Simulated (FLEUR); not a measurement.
# EuS (Fm-3m) in FLEUR: single point with PBEsol

Aim: the single point of EuS with PBEsol.

Everything below comes from runs of FLEUR MaX-R8.1 (later development tree). Logs are shortened: lines on timing, memory, paths and dates and some standing lists are left out, and cuts for length are marked.

**What was measured.**

“Crystal-field mediated electronic transitions of EuS up to 35 GPa”, 2022, pmc:8786971 reports, for a powder of EuS at 300 K: band gap 1.72 eV (optical).

The runs below are set against these values where they give the same quantity.

### 1 The structure

The structure is cubic, space group Fm-3m (No. 225). The conventional cell has a = 5.957 Å, b = 5.957 Å, c = 5.957 Å, α = 90.00°, β = 90.00°, γ = 90.00°. Around Eu (site symmetry m-3m) lie 6 S at 2.98 Å. S (site symmetry m-3m) has 6 Eu at 2.98 Å as nearest neighbours.

### 2 Single point, PBEsol, collinear spin, ferromagnetic start

Input file inp.xml:

```xml
<?xml version="1.0" encoding="UTF-8" standalone="no"?>
<fleurInput fleurInputVersion="0.39">
   <comment>
      EuS                                                                                                 
   </comment>
   <calculationSetup>
      <cutoffs Kmax="4.52" Gmax="14.0" GmaxXC="14.0" numbands="0"/>
      <scfLoop itmax="60" minDistance="0.00001" maxIterBroyd="15" imix="Anderson" alpha="0.05" precondParam="0.0" spinf="2.0" sdNocoIR="T"/>
      <coreElectrons ctail="T" frcor="F" kcrel="0" coretail_lmax="0"/>
      <xcFunctional name="PBEs" relativisticCorrections="F"/>
      <magnetism jspins="2"/>
      <soc l_soc="F" theta="0.0" phi="0.0" spav="F"/>
      <expertModes spex="0" secvar="F"/>
      <geometryOptimization l_f="F" forcealpha="1.0" forcemix="BFGS" epsdisp="0.00001" epsforce="0.00001"/>
      <ldaU l_linMix="F" mixParam="0.05" spinf="1.0"/>
   </calculationSetup>
   <cell>
      <bzIntegration valenceElectrons="23.0" mode="hist" fermiSmearingEnergy="0.00183747">
         <kPointListSelection listName="default-1"/>
         <!-- k-points included here -->
         <xi:include xmlns:xi="http://www.w3.org/2001/XInclude" href="kpts.xml"> </xi:include>
      </bzIntegration>
      <!-- symmetry operations included here -->
      <xi:include xmlns:xi="http://www.w3.org/2001/XInclude" href="sym.xml"> </xi:include>
      <bulkLattice scale="1.0">
         <bravaisMatrix>
            <row-1>    0.0000000000000000     5.6285492621210995     5.6285492621210995</row-1>
            <row-2>    5.6285492621210995     0.0000000000000000     5.6285492621210995</row-2>
            <row-3>    5.6285492621210995     5.6285492621210995     0.0000000000000000</row-3>
         </bravaisMatrix>
      </bulkLattice>
   </cell>
   <atomSpecies>
      <species name="Europium (7.000" element="Eu" atomicNumber="63">
         <mtSphere radius="2.66" gridPoints="879" logIncrement="0.015"/>
         <atomicCutoffs lmax="10" lnonsphr="10"/>
         <electronConfig flipSpins="F">
            <coreConfig>(1s1/2) (2s1/2) (2p1/2) (2p3/2) (3s1/2) (3p1/2) (3p3/2) (4s1/2) (3d3/2) (3d5/2) (4p1/2) (4p3/2) (4d3/2) (4d5/2)</coreConfig>
            <valenceConfig>(5s1/2) (5p1/2) (5p3/2) (6s1/2) (4f5/2) (4f7/2)</valenceConfig>
            <stateOccupation state="(4f5/2)" spinUp="3.0" spinDown="0.0"/>
            <stateOccupation state="(4f7/2)" spinUp="4.0" spinDown="0.0"/>
         </electronConfig>
         <energyParameters s="6" p="5" d="5" f="4"/>
         <lo type="SCLO" l="0" n="5" eDeriv="0"/>
         <lo type="HELO" l="1" n="6" eDeriv="0"/>
         <lo type="HELO" l="1" n="6" eDeriv="1"/>
         <lo type="SCLO" l="2" n="5" eDeriv="2"/>
         <lo type="SCLO" l="3" n="4" eDeriv="2"/>
      </species>
      <species name="Sulfur (S)" element="S" atomicNumber="16">
         <mtSphere radius="2.17" gridPoints="737" logIncrement="0.016"/>
         <atomicCutoffs lmax="9" lnonsphr="9"/>
         <electronConfig flipSpins="F">
            <coreConfig>(1s1/2) (2s1/2) (2p1/2) (2p3/2)</coreConfig>
            <valenceConfig>(3s1/2) (3p1/2) (3p3/2)</valenceConfig>
            <stateOccupation state="(3p1/2)" spinUp="0.666667" spinDown="0.666667"/>
            <stateOccupation state="(3p3/2)" spinUp="1.333333" spinDown="1.333333"/>
         </electronConfig>
         <energyParameters s="3" p="3" d="3" f="4"/>
         <lo type="SCLO" l="0" n="3" eDeriv="2"/>
         <lo type="SCLO" l="1" n="3" eDeriv="2"/>
         <lo type="SCLO" l="2" n="3" eDeriv="2"/>
         <lo type="SCLO" l="3" n="4" eDeriv="2"/>
      </species>
   </atomSpecies>
   <atomGroups>
      <atomGroup species="Europium (7.000">
         <relPos label="                   1">.0000000000 .0000000000 .0000000000</relPos>
         <force calculate="T" relaxXYZ="TTT"/>
      </atomGroup>
      <atomGroup species="Sulfur (S)">
         <relPos label="                   2">1.000/2.000 1.000/2.000 1.000/2.000</relPos>
         <force calculate="T" relaxXYZ="TTT"/>
      </atomGroup>
   </atomGroups>
   <output dos="F" band="F" slice="F">
      <checks vchk="F" cdinf="F"/>
      <bandDOS minEnergy="-.5*Htr" maxEnergy="0.5*Htr" sigma="0.015" storeEVData="T"/>
      <vacuumDOS vacdos="F" integ="F" star="F" nstars="0" locx1="0.0" locy1="0.0" locx2="0.0" locy2="0.0" nstm="0" tworkf="0.0"/>
      <unfoldingBand unfoldBand="F" supercellX="1" supercellY="1" supercellZ="1"/>
      <plotting iplot="0" polar="F">
         <plot TwoD="T" vec1="  1.0  0.0  0.0" vec2="  0.0  1.0  0.0" vec3="  0.0  0.0  1.0" zero="  0.0  0.0  0.0" file="plot"/>
      </plotting>
      <chargeDensitySlicing numkpt="0" minEigenval="0.0" maxEigenval="0.0" nnne="0" pallst="F"/>
      <specialOutput eonly="F"/>
      <moessbauerParams electricFieldGradient="T" isomerShift="T" coreHyperfine="T" valenceHyperfine="T"/>
      <magneticCircularDichroism mcd="F" energyLo="-10.0" energyUp="0.0"/>
   </output>
  <!-- We include the file relax.xml here to enable relaxations (see documentation) -->
  <xi:include xmlns:xi="http://www.w3.org/2001/XInclude" href="relax.xml"> <xi:fallback/> </xi:include>
</fleurInput>
```

Input file crystal.txt:

```
EuS
&input cartesian=F /
0.0000000000  2.9785000000  2.9785000000
2.9785000000  0.0000000000  2.9785000000
2.9785000000  2.9785000000  0.0000000000
1.8897261246
1.0 1.0 1.0

2
63 0.0000000000  0.0000000000  0.0000000000 : 7.000
16 0.5000000000  0.5000000000  0.5000000000

&kpt div1=8 div2=8 div3=8 gamma=T /
```

Potentials or basis: all-electron, FLAPW.

On the command line:

```bash
> inpgen -f crystal.txt -profile fastHighL
> # inp.xml edited to the form shown
> fleur_MPI
```

Output:

```text
Welcome to FLEUR        (www.flapw.de)
      MaX-Release 8.1          (www.max-centre.eu)

 ========== k-point set info ==========
 Selected k-point list: default-1
 k-point list type: mesh
 8 x 8 x 8
 Number of k points: 29

 ------------Calculation Setup---------------------------
 Number of MPI-tasks      :            1
 Number of PE/node        :            1
 Number of OMP-threads    :            1
 Most efficient MPI parallelization for:
           1          29
 Additional eigenvalue parallelization possible
 Number of basis functions:          638
 Approximate size of matrices (H+S) per k-point:         0.006 GB
 --------------------------------------------------------
 Iteration:     1   Distance:      28.95802243 me/bohr^3
 Iteration:     2   Distance:       8.12408009 me/bohr^3
 Iteration:     3   Distance:       4.86663395 me/bohr^3
 Iteration:     4   Distance:       5.71972182 me/bohr^3
 Iteration:     5   Distance:       3.06665291 me/bohr^3
 Iteration:     6   Distance:       3.30094850 me/bohr^3
 Iteration:     7   Distance:       0.96280920 me/bohr^3
 Iteration:     8   Distance:       0.76348226 me/bohr^3
 Iteration:     9   Distance:       0.09973310 me/bohr^3
 Iteration:    10   Distance:       0.09725157 me/bohr^3
 Iteration:    11   Distance:       0.10146696 me/bohr^3
 Iteration:    12   Distance:       0.08612400 me/bohr^3
 Iteration:    13   Distance:       0.02177202 me/bohr^3
 Iteration:    14   Distance:       0.02021865 me/bohr^3
 Iteration:    15   Distance:       0.00101500 me/bohr^3
 Iteration:    16   Distance:       0.00076038 me/bohr^3
 Iteration:    17   Distance:       0.00035889 me/bohr^3
 Iteration:    18   Distance:       0.00013261 me/bohr^3
 Iteration:    19   Distance:       0.00004446 me/bohr^3
 Iteration:    20   Distance:       0.00007883 me/bohr^3
 Iteration:    21   Distance:       0.00001292 me/bohr^3
 Iteration:    22   Distance:       0.00001913 me/bohr^3
 Iteration:    23   Distance:       0.00000224 me/bohr^3

 ********************************************************************
 Run finished successfully
 Stop message:
   all done
 ********************************************************************
```

Wall time 3.7 min (1 thread of Arm Neoverse V1, shared host); peak memory 0.08 GiB.

What came out:

* Free energy: -306059.1367 eV
* Band gap on the k mesh: none (metal or under the smearing width)
* Net moment: 6.98 μB per cell
* Site moments: Eu +6.78; S -0.07 μB
* Valence electrons inside the program's atomic spheres: Eu 14.83; S 4.44 (radii Eu 2.66, S 2.17 bohr)

Core levels (eV from the Fermi level):
```csv
atom,levels
1 Eu,"1s1/2 -48297.0, 2s1/2 -7923.5, 2p1/2 -7517.1, 2p3/2 -6869.5, 3s1/2 -1740.8, 3p1/2 -1565.3, 3p3/2 -1433.4, 4s1/2 -344.0, 3d3/2 -1129.4, 3d5/2 -1100.7, 4p1/2 -276.3, 4p3/2 -247.1, 4d3/2 -135.6, 4d5/2 -130.3"
2 S,"1s1/2 -2395.7, 2s1/2 -205.5, 2p1/2 -151.4, 2p3/2 -150.2"
```

Caveat: spin-orbit coupling is left out, which moves the levels of the heavy elements; a cell with one magnetic atom can't hold antiferromagnetic order, which such compounds often take; without U or exact exchange the f levels are misplaced, which can close gaps and shift moments and volumes. The state reached can hang on the start; a lower one may exist.

### 3 Against experiment

Step 2. A measured gap of EuS is 1.72 eV (optical; 300 K; powder; “Crystal-field mediated electronic transitions of EuS up to 35 GPa”, 2022, pmc:8786971); the calculated 0.00 eV misses it by -1.72 eV. So large a miss can be the level of theory's own, or it may mean another phase, state or a wrong row. Spin-orbit coupling on Eu is left out. The value is that of PBEsol on a finite k mesh, which can miss the band edges, without temperature or zero-point motion. Semilocal functionals fall short of measured gaps as a rule. The run's magnetic order (collinear spin, ferromagnetic start) needn't be the measured crystal's.
